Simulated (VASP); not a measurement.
# Core-hole spectrum of MoS2, part 2 of 4

What does the core hole do to the absorption edge in MoS2? The cell has space group P6_3/mmc. The start is a cell from a database of measured crystal structures.

VASP 6.6.1, plane waves and PAW; the level of theory is named at each step.

So far: The structure; Supercell without a hole.

The database entry behind the starting cell differs from later determinations by our own check (about 0.3 % long), so it need not match the best structure at ambient conditions.

### 2. Supercell without a hole (continued)

Level of this step: PBE, no spin polarisation; plane waves and PAW (Mo_sv, Mo_sv, S) (VASP).

From OUTCAR (step 2):

```text
ion  position               nearest neighbor table
   1  0.111  0.222  0.250-  28 2.41  34 2.41  46 2.41  52 2.41  47 2.41  29 2.41   4 3.17   7 3.17
                             3 3.17   9 3.17   5 3.17   2 3.17
   2  0.111  0.556  0.250-  35 2.41  53 2.41  48 2.41  30 2.41  29 2.41  47 2.41   5 3.17   8 3.17
                             6 3.17   3 3.17   7 3.17   1 3.17
   3  0.111  0.889  0.250-  30 2.41  36 2.41  48 2.41  54 2.41  28 2.41  46 2.41   6 3.17   9 3.17
                             2 3.17   4 3.17   8 3.17   1 3.17
   4  0.444  0.222  0.250-  28 2.41  46 2.41  32 2.41  50 2.41  49 2.41  31 2.41   1 3.17   3 3.17
                             6 3.17   7 3.17   5 3.17   8 3.17
   5  0.444  0.556  0.250-  29 2.41  47 2.41  33 2.41  51 2.41  50 2.41  32 2.41   2 3.17   6 3.17
                             1 3.17   9 3.17   8 3.17   4 3.17
   6  0.444  0.889  0.250-  30 2.41  48 2.41  31 2.41  49 2.41  33 2.41  51 2.41   3 3.17   2 3.17
                             5 3.17   4 3.17   7 3.17   9 3.17
   7  0.778  0.222  0.250-  31 2.41  49 2.41  34 2.41  52 2.41  35 2.41  53 2.41   1 3.17   9 3.17
                             6 3.17   2 3.17   4 3.17   8 3.17
   8  0.778  0.556  0.250-  32 2.41  50 2.41  36 2.41  54 2.41  53 2.41  35 2.41   2 3.17   9 3.17
                             3 3.17   5 3.17   7 3.17   4 3.17
   9  0.778  0.889  0.250-  33 2.41  51 2.41  36 2.41  54 2.41  52 2.41  34 2.41   3 3.17   8 3.17
                             7 3.17   1 3.17   5 3.17   6 3.17
  10  0.222  0.111  0.750-  22 2.41  40 2.41  37 2.41  19 2.41  39 2.41  21 2.41  16 3.17  11 3.17
                            12 3.17  18 3.17  14 3.17  13 3.17
  11  0.222  0.444  0.750-  23 2.41  41 2.41  37 2.41  19 2.41  38 2.41  20 2.41  17 3.17  10 3.17
                            16 3.17  14 3.17  12 3.17  15 3.17
  12  0.222  0.778  0.750-  24 2.41  42 2.41  39 2.41  21 2.41  20 2.41  38 2.41  18 3.17  10 3.17
                            13 3.17  17 3.17  15 3.17  11 3.17
  13  0.556  0.111  0.750-  25 2.41  43 2.41  42 2.41  24 2.41  22 2.41  40 2.41  16 3.17  14 3.17
                            17 3.17  15 3.17  12 3.17  10 3.17
  14  0.556  0.444  0.750-  26 2.41  44 2.41  40 2.41  22 2.41  41 2.41  23 2.41  17 3.17  13 3.17
                            10 3.17  18 3.17  11 3.17  15 3.17
  15  0.556  0.778  0.750-  27 2.41  45 2.41  41 2.41  23 2.41  42 2.41  24 2.41  18 3.17  16 3.17
                            13 3.17  12 3.17  11 3.17  14 3.17
  16  0.889  0.111  0.750-  19 2.41  25 2.41  37 2.41  43 2.41  27 2.41  45 2.41  13 3.17  10 3.17
                            17 3.17  15 3.17  11 3.17  18 3.17
  17  0.889  0.444  0.750-  20 2.41  38 2.41  25 2.41  43 2.41  26 2.41  44 2.41  14 3.17  11 3.17
                            13 3.17  16 3.17  12 3.17  18 3.17
  18  0.889  0.778  0.750-  21 2.41  27 2.41  39 2.41  45 2.41  44 2.41  26 2.41  15 3.17  12 3.17
                            10 3.17  16 3.17  14 3.17  17 3.17
  19  0.111  0.222  0.623-  10 2.41  16 2.41  11 2.41
  20  0.111  0.556  0.623-  17 2.41  12 2.41  11 2.41
  21  0.111  0.889  0.623-  12 2.41  18 2.41  10 2.41
  22  0.444  0.222  0.623-  10 2.41  14 2.41  13 2.41
  23  0.444  0.556  0.623-  11 2.41  15 2.41  14 2.41
  24  0.444  0.889  0.623-  12 2.41  13 2.41  15 2.41
  25  0.778  0.222  0.623-  13 2.41  16 2.41  17 2.41
  26  0.778  0.556  0.623-  14 2.41  18 2.41  17 2.41
  27  0.778  0.889  0.623-  15 2.41  18 2.41  16 2.41
  28  0.222  0.111  0.123-   4 2.41   1 2.41   3 2.41
  29  0.222  0.444  0.123-   5 2.41   1 2.41   2 2.41
  30  0.222  0.778  0.123-   6 2.41   3 2.41   2 2.41
  31  0.556  0.111  0.123-   7 2.41   6 2.41   4 2.41
  32  0.556  0.444  0.123-   8 2.41   4 2.41   5 2.41
  33  0.556  0.778  0.123-   9 2.41   5 2.41   6 2.41
  34  0.889  0.111  0.123-   1 2.41   7 2.41   9 2.41
  35  0.889  0.444  0.123-   2 2.41   7 2.41   8 2.41
  36  0.889  0.778  0.123-   3 2.41   9 2.41   8 2.41
  37  0.111  0.222  0.877-  10 2.41  16 2.41  11 2.41
[...]
53  0.889  0.444  0.377-   2 2.41   7 2.41   8 2.41
  54  0.889  0.778  0.377-   3 2.41   9 2.41   8 2.41

  LATTYP: Found a hexagonal cell.
 ALAT       =     9.5070000000
 C/A-ratio  =     1.2963079836

 Subroutine GETGRP returns: Found 12 space group operations
 (whereof  2 operations were pure point group operations)

The static configuration has the point symmetry C_1h.
 The point group associated with its full space group is D_3h.

 Found      4 irreducible k-points:

   k-points           NKPTS =      4   k-points in BZ     NKDIM =      4   number of bands    NBANDS=    272

   dimension x,y,z NGX =    64 NGY =   64 NGZ =   80
   dimension x,y,z NGXF=   128 NGYF=  128 NGZF=  160

   ENCUT  =  400.0 eV  29.40 Ry    5.42 a.u.  15.50 15.50 20.10*2*pi/ulx,y,z

   NELECT =     468.0000    total number of electrons

 k-points in reciprocal lattice and weights: Automatic mesh
   0.00000000  0.00000000  0.00000000       0.125
   0.50000000  0.00000000  0.00000000       0.375
   0.00000000  0.00000000  0.50000000       0.125
   0.50000000  0.00000000  0.50000000       0.375

 the core state eigenenergies are
   1-  1s -19809.0338  2s  -2789.2206  2p  -2492.2211  3s   -466.4108  3p   -369.1177
       3d   -210.9421
   2-  1s -19809.0330  2s  -2789.2198  2p  -2492.2203  3s   -466.4101  3p   -369.1170
       3d   -210.9414
   3-  1s -19809.0330  2s  -2789.2198  2p  -2492.2203  3s   -466.4101  3p   -369.1170
       3d   -210.9414
   4-  1s -19809.0330  2s  -2789.2198  2p  -2492.2203  3s   -466.4101  3p   -369.1170
       3d   -210.9414
   5-  1s -19809.0330  2s  -2789.2198  2p  -2492.2203  3s   -466.4101  3p   -369.1170
       3d   -210.9414
   6-  1s -19809.0337  2s  -2789.2204  2p  -2492.2210  3s   -466.4107  3p   -369.1176
       3d   -210.9419
   7-  1s -19809.0330  2s  -2789.2198  2p  -2492.2203  3s   -466.4101  3p   -369.1170
       3d   -210.9414
   8-  1s -19809.0332  2s  -2789.2200  2p  -2492.2206  3s   -466.4103  3p   -369.1173
       3d   -210.9416
   9-  1s -19809.0330  2s  -2789.2198  2p  -2492.2203  3s   -466.4101  3p   -369.1170
       3d   -210.9414
  10-  1s -19809.0330  2s  -2789.2198  2p  -2492.2203  3s   -466.4101  3p   -369.1170
       3d   -210.9414
  11-  1s -19809.0330  2s  -2789.2198  2p  -2492.2203  3s   -466.4101  3p   -369.1170
       3d   -210.9414
  12-  1s -19809.0331  2s  -2789.2199  2p  -2492.2204  3s   -466.4102  3p   -369.1171
       3d   -210.9415
  13-  1s -19809.0331  2s  -2789.2199  2p  -2492.2204  3s   -466.4102  3p   -369.1171
       3d   -210.9415
  14-  1s -19809.0337  2s  -2789.2204  2p  -2492.2209  3s   -466.4106  3p   -369.1175
       3d   -210.9419
[...]
23-  1s  -2392.4376  2s   -198.4862  2p   -143.2616
  24-  1s  -2392.4375  2s   -198.4862  2p   -143.2615
  25-  1s  -2392.4376  2s   -198.4862  2p   -143.2616
  26-  1s  -2392.4376  2s   -198.4863  2p   -143.2617
  27-  1s  -2392.4376  2s   -198.4862  2p   -143.2616
  28-  1s  -2392.4376  2s   -198.4862  2p   -143.2616
  29-  1s  -2392.4376  2s   -198.4862  2p   -143.2616
  30-  1s  -2392.4376  2s   -198.4863  2p   -143.2616
  31-  1s  -2392.4376  2s   -198.4863  2p   -143.2616
  32-  1s  -2392.4376  2s   -198.4862  2p   -143.2616
  33-  1s  -2392.4376  2s   -198.4863  2p   -143.2616
  34-  1s  -2392.4376  2s   -198.4862  2p   -143.2616
  35-  1s  -2392.4376  2s   -198.4862  2p   -143.2616
  36-  1s  -2392.4376  2s   -198.4862  2p   -143.2616
  37-  1s  -2392.4375  2s   -198.4861  2p   -143.2615
[...]
53-  1s  -2392.4376  2s   -198.4862  2p   -143.2616
  54-  1s  -2392.4376  2s   -198.4862  2p   -143.2616

 E-fermi :   7.8555

 k-point     1 :       0.0000    0.0000    0.0000
  band No.  band energies     occupation
    ...
    230       6.7320      2.00000
    231       6.7320      2.00000
    232       6.8942      2.00000
    233       6.8942      2.00000
    234       7.4848      2.00000
    235       8.5505      0.00000
    236       8.5506      0.00000
    237       8.5507      0.00000
    238       8.5511      0.00000
    239       8.8908      0.00000
    ...

 k-point     2 :       0.5000    0.0000    0.0000
  band No.  band energies     occupation
    ...
    230       6.3933      2.00000
    231       6.3933      2.00000
    232       6.3933      2.00000
    233       6.7161      2.00000
    234       6.7161      2.00000
    235       8.3847      0.00000
    236       8.3847      0.00000
    237       8.8440      0.00000
    238       8.8444      0.00000
    239       8.8462      0.00000
    ...

 k-point     3 :       0.0000    0.0000    0.5000
  band No.  band energies     occupation
    ...
    230       6.8038      2.00000
    231       6.8038      2.00000
    232       6.8038      2.00000
    233       7.2199      2.00000
    234       7.2200      2.00000
    235       8.5517      0.00000
    236       8.5518      0.00000
    237       8.5520      0.00000
    238       8.5523      0.00000
    239       9.0598      0.00000
    ...

  Total        8.7209079      8.7209079     11.0216240      0.0000000      0.0000000      0.0000000
  in kB       14.4844822     14.4844822     18.3057221      0.0000000      0.0000000      0.0000000
  external PRESSURE =      15.7582288 kB  Pullay stress =       0.0000000 kB

  energy-cutoff  :      400.00
  volume of cell :      964.65
      direct lattice vectors                 reciprocal lattice vectors
     9.507000000  0.000000000  0.000000000     0.105185653  0.060728965  0.000000000
    -4.753500000  8.233303514  0.000000000     0.000000000  0.121457930  0.000000000
     0.000000000  0.000000000 12.324000000     0.000000000  0.000000000  0.081142486

 POSITION                                       TOTAL-FORCE (eV/Angst)
 -----------------------------------------------------------------------------------
      0.00000      1.82962      3.08100        -0.000000      0.000000     -0.000000
     -1.58450      4.57406      3.08100         0.000236      0.000001     -0.000000
     -3.16900      7.31849      3.08100         0.000119      0.000204     -0.000000
      3.16900      1.82962      3.08100        -0.000117     -0.000205     -0.000000
      1.58450      4.57406      3.08100        -0.000236      0.000001     -0.000000
     -0.00000      7.31849      3.08100         0.000000      0.000000     -0.000000
      6.33800      1.82962      3.08100         0.000117     -0.000205     -0.000000
      4.75350      4.57406      3.08100        -0.000000      0.000000     -0.000000
      3.16900      7.31849      3.08100        -0.000119      0.000204     -0.000000
      1.58450      0.91481      9.24300        -0.000011      0.000006     -0.000000
      0.00000      3.65925      9.24300        -0.000000     -0.000012     -0.000000
     -1.58450      6.40368      9.24300        -0.000205     -0.000118     -0.000000
      4.75350      0.91481      9.24300         0.000000      0.000237     -0.000000
      3.16900      3.65925      9.24300         0.000212      0.000122     -0.000000
      1.58450      6.40368      9.24300         0.000205     -0.000118     -0.000000
      7.92250      0.91481      9.24300         0.000011      0.000006     -0.000000
      6.33800      3.65925      9.24300        -0.000212      0.000122     -0.000000
      4.75350      6.40368      9.24300        -0.000000     -0.000244     -0.000000
      0.00000      1.82962      7.67785        -0.000000      0.000000      0.072029
     -1.58450      4.57406      7.67785         0.000254      0.000045      0.071679
     -3.16900      7.31849      7.67785         0.000166      0.000197      0.071679
      3.16900      1.82962      7.67785        -0.000088     -0.000242      0.071679
      1.58450      4.57406      7.67785        -0.000254      0.000045      0.071679
     -0.00000      7.31849      7.67785        -0.000000      0.000000      0.071535
      6.33800      1.82962      7.67785         0.000088     -0.000242      0.071679
      4.75350      4.57406      7.67785        -0.000000      0.000000      0.071346
      3.16900      7.31849      7.67785        -0.000166      0.000197      0.071679
      1.58450      0.91481      1.51585        -0.000020      0.000011      0.071724
      0.00000      3.65925      1.51585        -0.000000     -0.000023      0.071724
     -1.58450      6.40368      1.51585        -0.000169     -0.000097      0.071376
      4.75350      0.91481      1.51585         0.000000      0.000195      0.071376
      3.16900      3.65925      1.51585         0.000098      0.000057      0.071666
      1.58450      6.40368      1.51585         0.000169     -0.000097      0.071376
      7.92250      0.91481      1.51585         0.000020      0.000011      0.071724
      6.33800      3.65925      1.51585        -0.000098      0.000057      0.071666
      4.75350      6.40368      1.51585         0.000000     -0.000113      0.071666
      0.00000      1.82962     10.80815        -0.000000      0.000000     -0.072029
     -1.58450      4.57406     10.80815         0.000254      0.000045     -0.071679
     -3.16900      7.31849     10.80815         0.000166      0.000197     -0.071679
      3.16900      1.82962     10.80815        -0.000088     -0.000242     -0.071679
      1.58450      4.57406     10.80815        -0.000254      0.000045     -0.071679
     -0.00000      7.31849     10.80815        -0.000000      0.000000     -0.071535
      6.33800      1.82962     10.80815         0.000088     -0.000242     -0.071679
      4.75350      4.57406     10.80815        -0.000000      0.000000     -0.071346
      3.16900      7.31849     10.80815        -0.000166      0.000197     -0.071679
      1.58450      0.91481      4.64615        -0.000020      0.000011     -0.071724
      0.00000      3.65925      4.64615        -0.000000     -0.000023     -0.071724
     -1.58450      6.40368      4.64615        -0.000169     -0.000097     -0.071376
      4.75350      0.91481      4.64615         0.000000      0.000195     -0.071376
      3.16900      3.65925      4.64615         0.000098      0.000057     -0.071666
      1.58450      6.40368      4.64615         0.000169     -0.000097     -0.071376
      7.92250      0.91481      4.64615         0.000020      0.000011     -0.071724
      6.33800      3.65925      4.64615        -0.000098      0.000057     -0.071666
      4.75350      6.40368      4.64615         0.000000     -0.000113     -0.071666
 -----------------------------------------------------------------------------------
    total drift:                               -0.000000     -0.000009      0.000000

  FREE ENERGIE OF THE ION-ELECTRON SYSTEM (eV)
  ---------------------------------------------------
  free  energy   TOTEN  =      -392.4889574878 eV

  energy  without entropy=     -392.4889574878  energy(sigma->0) =     -392.48895749

[... 1 further part left out ...]
```

These are scalar-relativistic Kohn-Sham levels of the ground state, with no core hole, so they are not binding energies.

This step gave:

* free energy (TOTEN): -392.4890 eV
* Fermi energy: 7.856 eV
* pressure: 1.576 GPa

The two shallowest core shells; atoms whose shallowest level rounds to another's at 0.01 eV are left out. Core levels, by row:

```
atom  shell  level below the valence-band top (eV)
 Mo1     3p                                  376.6
 Mo1     3d                                  218.4
 S19     2s                                    206
 S19     2p                                  150.7
```

Measured cost of this study's runs, whether or not they are used above (VASP, PBE, MoS2, 54 atoms, k-mesh 2×2×2, cutoff 400 eV), all on 8 MPI ranks of Intel Xeon 6975P-C (Granite Rapids), shared host:

| run | wall time |
| --- | --- |
| SCF | 81 s |
| SCF and core-level spectrum, with a core hole | 9.2 min |
| SCF and core-level spectrum | 7.1 min |

[end of part 2 of 4]

[Lines on the potential files, build, host, timing and source positions are cut from VASP's logs without a mark.]

[Logs are printed without paths, hosts, clocks, repeated set-up lines and the standing remarks that a program may print on its own settings, such as how far it seeks lower states.]

[Hosts, paths, dates, database ids (printed as entryN), source tags and the programs' standing remarks are cut or masked in the printed files.]
